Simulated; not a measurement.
**VN, before and after**

Recipe of this trial structure of VN: random cell by space group and Wyckoff sites (F-43m, No. 216). Lengths were set from tabulated atomic sizes, so they are only a guess.

start.cif

```cif
data_structure
_symmetry_space_group_name_H-M 'F-43m'
_symmetry_Int_Tables_number 216
_cell_length_a 4.7631
_cell_length_b 4.7631
_cell_length_c 4.7631
_cell_angle_alpha 90.000
_cell_angle_beta 90.000
_cell_angle_gamma 90.000
_cell_volume 108.06
loop_
_atom_site_label
_atom_site_type_symbol
_atom_site_symmetry_multiplicity
_atom_site_Wyckoff_symbol
_atom_site_fract_x
_atom_site_fract_y
_atom_site_fract_z
_atom_site_occupancy
V1 V 4 b 0.50000 0.00000 0.00000 1
N1 N 4 d 0.25000 0.25000 0.75000 1
```

Level of theory: DFT PBE, scalar-relativistic, plane waves, PAW. Cutoff 420 eV, Gaussian smearing, Γ-centred meshes. Cell and atoms relax first on a coarse mesh and then on a finer one. In between, the cell is made exact in the group found at 0.06 Å. In metals the finer mesh still leaves noise of several meV/atom or more. The steps can't lower the symmetry of their start. Collinear spin, starting moments V 2.0 μB.

end.cif

```cif
data_structure
_symmetry_space_group_name_H-M 'F-43m'
_symmetry_Int_Tables_number 216
_cell_length_a 4.4423
_cell_length_b 4.4423
_cell_length_c 4.4423
_cell_angle_alpha 90.000
_cell_angle_beta 90.000
_cell_angle_gamma 90.000
_cell_volume 87.66
loop_
_atom_site_label
_atom_site_type_symbol
_atom_site_symmetry_multiplicity
_atom_site_Wyckoff_symbol
_atom_site_fract_x
_atom_site_fract_y
_atom_site_fract_z
_atom_site_occupancy
V1 V 4 b 0.50000 0.00000 0.00000 1
N1 N 4 d 0.25000 0.25000 0.75000 1
```

The symmetry stays F-43m (No. 216). The end has the zinc blende type. The volume per atom shrinks by 18.9 %, from 13.5 to 11.0 Å³. The shortest distance goes from 2.06 Å (V–N) to 1.92 Å (V–N). The energy falls by about 0.26 eV/atom (the start's value is from the coarse mesh).

For VN, the volume per atom is 10.96 Å³, the density is 4.92 g/cm³ and the energy over the elements is −0.84 eV/atom. The gap on the 22×22×22 mesh of the 2-atom cell is 0 eV (a metal). The net moment per atom is 0.37 μB and the moment by site is V 0.6 μB.

Energies over the elements count from the elements' standard structures at the same level (N₂ as a molecule), with no fitted energy shifts.

The last run used collinear spin and Gaussian smearing of 0.10 eV. The magnetic state reached may not be the lowest. A structure relaxed within its symmetry needn't be a true minimum. Another cell of VN relaxed alike but without spin, in P-6m2 (a Materials Project cell), lies 0.32 eV/atom lower, so this cell isn't the stable form at this level. Site moments count only spheres around the atoms; the net moment includes the space between them.

Wall time of the runs with 2 atoms in the input, where recorded: PBE single point, 8 s; PBE cell relaxation (3 runs), 24 s to 2.7 min each. They ran on one thread of Intel Xeon Platinum 8259CL (Skylake/Cascade Lake). Launch command: `dft run input.yaml --threads 1 --pin off --max-ram 2560MiB --backend cpu --events-out ev --progress --plain --runs-dir out`. The times give a sense of scale, and aren't a controlled comparison. The hosts were shared, so the times are rough. The program was a development build.
